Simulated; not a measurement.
Runs of the program on GeSe. Symmetry: Fm-3m, No. 225, cubic system. Conventional cell: a = 5.617 Å, b = 5.617 Å, c = 5.617 Å, α = 90.00°, β = 90.00°, γ = 90.00°. Se (site symmetry m-3m) is surrounded by 6 Ge at 2.81 Å. Ge (site symmetry m-3m) has 6 Se at 2.81 Å as nearest neighbours. Measurements of this composition are mostly on another form, of space group No. 62.

```tsv
task	level	atoms under strain	gap on the mesh (eV)	pressure (GPa)
elastic constants	PBEsol	relaxed	0.20	-2.0
elastic constants	PBE	relaxed	0.14	(a)
phonons	PBE	-	0.14	-
phonons	PBEsol	-	0.20	-
```

Alike in all rows: potentials or basis built-in PAW; no spin polarisation; cell as given; k mesh 6 × 6 × 6; cutoff (eV) 420; smearing fermi-dirac 0.05 eV.

Problem. Fill in the values left out.

Solution. (a) 1.3.

Caveats: the PAW data sets come from PBE, with cores solved anew for the run's functional, which leaves a small shift of forces and pressure (some runs); some modes are imaginary (some runs).

A k mesh can miss the band edges, and the runs leave out spin-orbit coupling on Ge, Se.

Wall-clock times: PBE phonon run, 3.8 s; PBEsol phonon run, 3.8 s; PBEsol elastic-constant run (2 atoms), 4 s; PBE elastic-constant run (2 atoms), 4 s. They ran on 2 threads of Arm Neoverse V2. The times give a sense of scale, and aren't a controlled comparison. The hosts were shared, and the program was a development build.
